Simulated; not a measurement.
Space group F-43m (No. 216). a = 5.451 Å, b = 5.451 Å, c = 5.451 Å, α = 90.00°, β = 90.00°, γ = 90.00°
```json
{"atom": "Ga", "site": "4a", "symmetry": "-43m", "x": "0.0000", "y": "0.0000", "z": "0.0000"}
{"atom": "P", "site": "4d", "symmetry": "-43m", "x": "0.2500", "y": "0.2500", "z": "0.7500"}
```

Equation of state of this GaP structure (not necessarily the ground state), with shape and atoms relaxed at each volume where symmetry leaves them free. Theory: DFT r2SCAN, scalar-relativistic, plane waves, PAW.

Cutoff 500 eV; k points 8×8×8 on the computed 2-atom cell (Γ-centred); Gaussian smearing, width 0.02 eV; no spin polarisation.

```tsv
V (Å³/atom)	E − E(largest V) (meV/atom)	P (GPa)	gap on mesh (eV)
19.026	5.00	6.28	1.77
19.633	-12.24	2.91	1.84
20.240	-17.69	0.04	1.89
20.848	-13.11	-2.39	1.94
21.455	0.00	-4.46	1.85
```

**Question.** Fit a third-order Birch–Murnaghan equation to E(V).

**Answer.** V0 = 20.25 Å³/atom, B0 = 88 GPa, B0' = 4.4.

Time and hardware: 8 of the runs behind this (inputs of 2 atoms) took 3.1 to 9.9 s of wall time each (median 4.2 s), on one thread of Arm Neoverse V1 or Intel Xeon Platinum 8488C (Sapphire Rapids). The hosts were shared with other jobs. The program was a development build.
